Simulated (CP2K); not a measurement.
Runs of CP2K 2026.2 on GaP. The structure is hexagonal, space group P6_3mc (No. 186). Conventional cell: a = 3.842 Å, b = 3.842 Å, c = 6.333 Å, α = 90.00°, β = 90.00°, γ = 120.00°. Around Ga (site symmetry 3m) lie 4 P at 2.36 to 2.37 Å. P (site symmetry 3m) is surrounded by 4 Ga at 2.36 to 2.37 Å. Measurements of this composition are mostly on another form, of space group No. 216.

| task | level | points a segment of the path (NPOINTS) | bands added on the path | cutoff of the non-local correlation (Ry) | gap on the mesh (eV) | pressure (GPa) | largest force (eV/Å) |
| --- | --- | --- | --- | --- | --- | --- | --- |
| single point | OLYP | - | - | - | 1.56 | 3.0 | 0.01 |
| band structure | M06-L | 6 | 4 | - | (a) | 2.8 | - |
| single point | HLE16 | - | - | - | 1.92 | (b) | - |
| single point | rev-vdW-DF2 | - | - | 300 | 1.30 | 2.3 | - |
| band structure | PBEsol | 6 | 4 | - | 1.24 | 0.3 | 0.01 |

Alike in all rows: potentials or basis POTENTIAL_UZH Ga GTH-PBE-q13, P GTH-PBE-q5; TZVP-MOLOPT-PBE-GTH basis; no spin polarisation; cell as given; k mesh 8 × 8 × 4; smearing fermi-dirac 0.05 eV.

Fill in the values left out.

(a) 1.73; (b) -9.2.

Caveats: the potentials were made for another functional, which shifts forces and pressure; the basis of atomic orbitals isn't converged, which shifts pressures, moduli and gaps; the forces don't sum to zero, a sign of grid noise (some runs); the potentials were made for a functional far from this one (some runs).

A k mesh can miss the band edges, and the runs leave out spin-orbit coupling on Ga.

Wall time of the runs with 4 atoms in the input: PBEsol band structure, 74 s; rev-vdW-DF2 single point, 89 s; OLYP single point, 1.7 min; HLE16 single point, 1.7 min; M06-L band structure, 3.4 min. They ran on one thread of Arm Neoverse V2. Launch command of the longest: `OMP_NUM_THREADS=1 cp2k.psmp -i gap_bands.inp -o gap_bands.out`. The times give a sense of scale, and aren't a controlled comparison. The hosts were shared with other jobs.
